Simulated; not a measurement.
# EuPtGe3

Method: PBE+U (U_eff = 6 eV on Eu 4f), scalar-relativistic; collinear spin; PAW, 420 eV, 8×8×8 k-mesh, Gaussian smearing of 0.05 eV; PAW files: the program's generated set soft_2.

```
Eu Ge Pt
1.0
    -2.26403    2.26403    5.09217
     2.26403   -2.26403    5.09217
     2.26403    2.26403   -5.09217
Eu Ge Pt
1 3 1
Direct
  0.00010 0.00010 0.00000
  0.40402 0.40402 0.00000
  0.75715 0.25715 0.50000
  0.25715 0.75715 0.50000
  0.64735 0.64735 0.00000
```

The chain of runs began from a measured cell (COD), expanded in volume.

Magnetic state: ferromagnetic, site spin moments Eu 6.93 μB.

Cell and atoms are those of this level's equilibrium.

Path: Γ–X–P–N–Γ–M–S | S0–Γ | X–R | G–M, with Γ = (0.000, 0.000, 0.000), X = (0.000, 0.000, 0.500), P = (0.250, 0.250, 0.250), N = (0.000, 0.500, 0.000), M = (0.500, 0.500, -0.500), S = (0.299, 0.701, -0.299), S0 = (-0.299, 0.299, 0.299), R = (-0.099, 0.099, 0.500), G = (0.500, 0.500, -0.099) in reciprocal vectors of the calculation's cell.

Bands as a text map, energy in eV from the Fermi level (dashes), each leg drawn with the same width, + spin up, o spin down, # both:
```
  5.57 | oo#o #o####ooo#oo##ooo##### +#++## ##+     ++o ##  o###ooooooo+ +## 
  5.14 |#++############o###+++   o++#o+o +o#+  # ooooo ##+#####ooooooo#o#  +#
  4.71 | #+   ++++++#####  o##+++##+ + +o ++oo#oo++++ ##+#  +++++++++##+o#o#+
  4.29 |##o###o##oooooo#+#++ +o o++o#ooo#ooo++#++   o##+ +###########+#o #+ o
  3.86 |+++++++######+++o+o +o+o+ ##+#oo #  o#oo  oo##+ o##+#########++##o#o 
  3.43 |+#+o  #++ ++##oo+o+o#+o+ ##++++##+#+#++ oo####o#+o+++++++++### +##+#+
  3.00 |   +   #####++++o###  +##o+    +#oo#o o######+#  +  ######o  +oo ####
  2.57 |  # ###         #+# #oo##+      ++# ######++  +##         +## +#oo## 
  2.14 |  +# ####o       o #o##++#        o######      +#   #######oo# +++###
  1.71 | #o#o#   +##o  oo###+++o#o#     oo######       #o#         +++#o#####
  1.29 |oo+ +       +##++   ###+ +o#ooo###+ #  ##oooo## +o#o          #+++o+ 
  0.86 |#+  #             #       ++#####    # o #+++    +##              +  
  0.43 |#                  #+      ###        #+#+###     ##           ###   
  0.00 |-#-#----------------o#######---------o#--o##-#---##------------oo#o--
 -0.43 |  #                ##o##  #        o#+ #    # #o##             +# +oo
 -0.86 |  #              +# o   ##       ##+    #    #o+              ###  ++
 -1.29 |  ###           #o #+###        #        +  ##+##            ##+ #   
 -1.71 |##o###+++++++++# +#  ++#######+++++++++#####+#######++++######+o  +++
 -2.14 |++++##############+####+++++++##+++++##+++###+++++++#######+++#+++#++
 -2.57 |      ####+++++####+    oo    #+#ooo######++#  oo   ##########+   +#o
 -3.00 |#######          o###o##########++++#+++     ##++###     oooo###oo##+
 -3.43 |########################++#############o       ######################
 -3.86 |####################  #######o        #######################o   #+  
 -4.29 |    ###         #########+   +##o       o#####            #######    
 -4.71 |  o#######################     o#########oooo###    #################
 -5.14 |###               #     #######+         ++++ +#####         o#++    
 -5.57 |   ###           #                                      o####+       
 -6.00 |      ###########                                   ####+            
        Γ      X      P      N      Γ      M      SS       ΓX      RG       M
```

(1) By these bands, is it a metal or an insulator, and if it has a gap, where are the band edges on this path?

Answer:

(1) A metal: bands cross the Fermi level.

For elements this heavy, spin–orbit coupling would shift levels and gaps; it isn't included here. The run wasn't fully tested for a lower electronic state. Site moments are of spin, integrated over atomic spheres. Only parallel moments were tried, so the real magnetic order may be another. The relaxed cell is 4 % larger in volume than the cell of this structure in the Crystallography Open Database (20.05 Å³/atom, 2006).

Cost: the run behind this (5 atoms in its input, 2 SCF iterations) took 2.2 min (wall time) on 4 threads of Arm Neoverse V2, with a peak memory of 1.9 GiB. Command: `dft run input.yaml --threads 4 --pin off --max-ram 7168MiB --backend cpu --events-out ev --progress --plain --runs-dir out`. The host was shared, so the time is rough. The program was a development build.
